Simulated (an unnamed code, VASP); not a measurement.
Two plane-wave programs on Fe2O3 (Hematite)

```
Fe O
1.0
     2.51900    1.45435    4.59067
    -2.51900    1.45435    4.59067
     0.00000   -2.90869    4.59067
Fe O
4 6
Direct
  0.35530 0.35530 0.35530
  0.14470 0.14470 0.14470
  0.64470 0.64470 0.64470
  0.85530 0.85530 0.85530
  0.55590 0.94410 0.25000
  0.25000 0.55590 0.94410
  0.94410 0.25000 0.55590
  0.44410 0.05590 0.75000
  0.75000 0.44410 0.05590
  0.05590 0.75000 0.44410
```

Alike in both runs: task single point; functional PBE; k mesh 5 × 5 × 5; occupations fermi-dirac, width 0.05 eV; no spin polarisation.

|  | VASP | unnamed code |
| --- | --- | --- |
| version | VASP 6.6.1 | unnamed code |
| potentials or method | VASP PAW PBE potentials, release 64 (Fe, O) | PAW plane waves |
| plane-wave cutoff (eV) | 520 | 420 |
| valence electrons in the cell | 68 | 100 |

The unnamed code gave:

```
pressure (GPa)                                  : -27.0
largest component of the traceless stress (GPa) : 4.13
rms of the force components (eV/Å)              : 0.239
```

Q: Estimate VASP's values.

A: Pressure (GPa): -26.3; largest component of the traceless stress (GPa): 4.01; rms of the force components (eV/Å): 0.232.

Atom by atom the forces differ by 0.013 eV/Å (rms over components). The two sets of potentials don't hold the same shells in valence.

Caveats: so large a pressure means that the cell lies far from this level's equilibrium, or that cutoff or potentials fall short (VASP); the run has no spin polarisation; semilocal functionals often make such compounds metallic where correlation or magnetic order opens a gap, which also shifts bond lengths. Spin polarisation is off, so any magnetic state and its effect on volume and gap are missing.

Time and hardware:

- unnamed code: 2.3 s of wall time on 4 threads of an Intel Xeon 6975P-C (Granite Rapids), started by `dft run input.yaml --threads 4 --pin off --max-ram 10240MiB --backend cpu --events-out ev --progress --plain --runs-dir out`.

Each time is that of a single run on a host shared with other jobs, which can slow it. A run may also have computed things that aren't shown. The unnamed code was a development build. These times show the scale of the cost.
